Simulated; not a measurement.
Energy ranking of IrO₂ structures

The calculation used DFT PBE, scalar-relativistic, plane waves, PAW. Settings: cutoff 420 eV, Γ-centred meshes no coarser than 0.19 Å⁻¹ for metals and 0.3 Å⁻¹ for insulators (2π included), Gaussian smearing.

Temperature and zero-point effects are left out. Only the structures computed here compete, so a lower one can exist. The k mesh leaves about 4 meV/atom of noise in metals. Spin–orbit coupling is left out. No run with spin kept a moment.

```csv
#,started from,space group,atoms,V (Å³/atom),ΔE (meV/atom),gap on mesh (eV)
1,database cell,P4_2/mnm (No. 136),6,10.9,0,0.00
2,database cell,Pa-3 (No. 205),12,9.9,101,0.00
3,cubic Laves (C15) type,Fd-3m (No. 227),6,10.0,2624,0.00
```

The lowest structure: Space group P4_2/mnm (No. 136), tetragonal, a = 4.529 Å, c = 3.180 Å. Ir has 6 O at 1.98–2.01 Å; around O lie 3 Ir at 1.98–2.01 Å. Its energy against the elements is -0.79 eV/atom. The zero of energy is the lowest elemental structures computed at the same level (O₂ as a molecule); no fitted shifts are applied.

```cif
data_structure
_symmetry_space_group_name_H-M 'P4_2/mnm'
_symmetry_Int_Tables_number 136
_cell_length_a 4.5288
_cell_length_b 4.5288
_cell_length_c 3.1798
_cell_angle_alpha 90.000
_cell_angle_beta 90.000
_cell_angle_gamma 90.000
_cell_volume 65.22
loop_
_atom_site_label
_atom_site_type_symbol
_atom_site_symmetry_multiplicity
_atom_site_Wyckoff_symbol
_atom_site_fract_x
_atom_site_fract_y
_atom_site_fract_z
_atom_site_occupancy
Ir1 Ir 2 a 0.00000 0.00000 0.00000 1
O1 O 4 f 0.30842 0.30842 0.00000 1
```

The second: Space group Pa-3 (No. 205), cubic, a = 4.920 Å. Around Ir lie 6 O at 2.01 Å; O has 3 Ir at 2.01 Å.

(1) Which structure would take over first under pressure, if all were incompressible?

Answers

(1) Number 2, Pa-3 (No. 205), has the least ΔE/ΔV: 101 meV/atom over 10.87 − 9.92 Å³/atom, about 17 GPa. This crude estimate ignores compression.

Run times: 10 of the runs behind this took 7.8 s to 3.3 min of wall time each (median 40 s), on 1 to 4 threads of various Arm Neoverse and Intel Xeon processors (where recorded). Of these: PBE cell relaxation (7 runs), 7.8 s to 3.3 min each on 1 to 4 threads; PBE relaxation (2 atoms), 87 s on one thread. Launch command of the longest: `dft run input.yaml --threads 1 --pin off --max-ram 2560MiB --backend cpu --events-out ev --progress --plain --runs-dir out`. Each time covers all that its run computed. Some hosts were shared, so the times are rough. The program was a development build.
